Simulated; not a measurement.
All-electron card of TiPt

```
Ti Pt
1.0
     4.60029    0.00000    0.00000
     0.00000    2.76817    0.00000
     0.00000    0.00000    4.85031
Ti Pt
2 2
Direct
  0.25000 0.50000 0.69878
  0.75000 0.50000 0.30122
  0.25000 0.00000 0.18781
  0.75000 0.00000 0.81219
```

Atom numbers follow the list: Ti1, Ti2, Pt3, Pt4.

The cell is the one relaxed in the Materials Project (mp-998949), not relaxed further here; entries there can be hypothetical.

No spin–orbit coupling, which matters for the heavy atoms here.

Methods: DFT, r2SCAN, all-electron LAPW, scalar-relativistic; DFT, r2SCAN, PAW with the program's default frozen-core files, scalar-relativistic.

For LAPW: a Γ-centred 8×13×8 k mesh, Fermi–Dirac smearing of 0.05 eV, basis error target 1 meV/atom, no spin polarisation. PAW takes a cutoff of 500 eV at this cell (files made with PBE, cores remade for this functional). The runs share mesh, smearing and spin set-up. Values come from LAPW unless marked.

- Pressure at this cell: -0.34 GPa
- Band gap: none: bands cross the Fermi level, a metal
- Stress xx, yy, zz (compression positive): -0.13, -0.89, -0.01 GPa
- Largest force: 0.006 eV/Å on Pt3
- Density of states at the Fermi level (0.2 eV bin): 3.26 states/eV per cell
- Löwdin charges (with 0.64 e of the cell spilling out of the atomic basis, so their sizes and signs hang on that basis): Ti1 0.28, Pt3 0.04 e
- Bader charges (from the PAW run): Ti1 +1.47, Pt3 -1.47 e
- Volume per atom: 104.2 bohr³

Timing: of two timed runs behind this (inputs of 4 atoms), the shorter took 82 s of wall time and the longer 4.4 min, on one thread (processor not recorded). The program was a development build.
